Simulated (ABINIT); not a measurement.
An input for ABINIT 10.8.3 (patched build) (TePd):

run.py

```python
import json, os
import numpy as np
from ase.optimize import LBFGS
from ase.filters import FrechetCellFilter
from ase.units import GPa
from ase.calculators.mixing import SumCalculator
from dftd4.ase import DFTD4
from ase.calculators.abinit import Abinit, AbinitProfile
from ase import Atoms

atoms = Atoms(['Te', 'Te', 'Pd', 'Pd'],
              cell=[[4.1521, 0.0, 0.0], [-2.07605, 3.5958240791, 0.0], [0.0, 0.0, 5.6719]],
              scaled_positions=[[0.6666666667, 0.3333333333, 0.75], [0.3333333333, 0.6666666667, 0.25], [0.0, 0.0, 0.5], [0.0, 0.0, 0.0]],
              pbc=True)

profile = AbinitProfile(command='abinit', pp_paths=[os.path.abspath('pseudos')])
params = dict(
    pps='pawxml', xc='PBE',
    chksymtnons=0,
    tolsym=1e-05,
    ecut=598.6505,
    pawecutdg=1197.301,
    pawxcdev=0,
    pawovlp=-1,
    kptopt=1,
    ngkpt=[4, 4, 3],
    nshiftk=1,
    shiftk=[0.0, 0.0, 0.0],
    ixc=11,
    nband=29,
    occopt=3,
    tsmear=0.05,
    nstep=100,
    tolvrs=1e-09,
    prtwf=0,
    prtden=0,
    ecutsm=0.5,
)

atoms.calc = SumCalculator([Abinit(profile=profile, directory='run', **params), DFTD4(method='pbe')])
opt = LBFGS(FrechetCellFilter(atoms), trajectory='opt.traj')
converged = opt.run(fmax=0.02, steps=30)
print('converged', converged)
print('cell (A)', np.round(atoms.cell[:], 5).tolist())
energy = atoms.get_potential_energy()
forces = atoms.get_forces()
stress = atoms.get_stress()
print(f'energy {energy:.6f} eV')
print('forces (eV/A)')
print(np.round(forces, 5))
print('stress (GPa, Voigt, tension positive)', np.round(stress / GPa, 4))
json.dump(dict(energy=energy, forces=forces.tolist(), stress=stress.tolist(), cell=atoms.cell.tolist(), frac=atoms.get_scaled_positions(wrap=False).tolist()), open('results.json', 'w'))
```

Potentials or basis: JTH PAW PBE v2.0.

Command:

```sh
$ python run.py
```

Question: What does the program do with it?

Answer: The run stopped without a result. It printed:

Output:

```text
Step          Energy          fmax
LBFGS:    0    -7466.978426        0.281141
LBFGS:    1    -7466.980218        0.238536
LBFGS:    2    -7466.987340        0.052874
subprocess.CalledProcessError: Command '['abinit', 'abinit.in']' returned non-zero exit status 14.
```

abinit.abo:

```text
.Version 10.8.3 of ABINIT
 Symmetries : space group P6_3/m m c (#194); Bravais hP (primitive hexag.)
[... 124 lines left out ...]
    have to be given with a better precision.
...
```

Run time: the PBE+D4 cell relaxation behind this (4 atoms in its input) lasted 2.7 min of wall time on one thread of Arm Neoverse V1. The host was shared with other jobs.
